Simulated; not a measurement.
Superlattices of relaxed bulk Al (Im-3m, not its usual structure, 16.58 Å³/atom, gap on the mesh 0.00 eV) and Ti in the same structure; m/n counts planes of the exchanged element, first for Al. Cell and atoms are relaxed, and the formation energy counts from both relaxed end members.

Level of theory: DFT PBEsol, scalar-relativistic, plane waves, PAW.

Cutoff 420 eV, Gaussian smearing of 0.10 eV, energies at zero smearing, symmetry of each start kept, no spin polarisation.

```tsv
start	atoms	k mesh	formation energy (meV/atom)	volume (Å³/atom)
2/4 along [111]	6	9×9×6	-228.4	16.19
1/1 along [111]	2	12×12×12	-369.0	15.72
3/3 along [001]	6	12×12×4	-276.1	16.38
5/1 along [001]	6	12×12×4	-209.4	16.29
```

Zero in every row: gap on the mesh (eV).

Spin polarisation was left out, and a magnetic state may lie lower.

Small energy differences in metals hang on the k mesh (about 10 mJ/m² or 1 to 2 meV/atom on the mesh of the relaxation).

Cost: 4 runs of about 5.7 core-minutes in all, on Arm Neoverse V2 (shared hosts).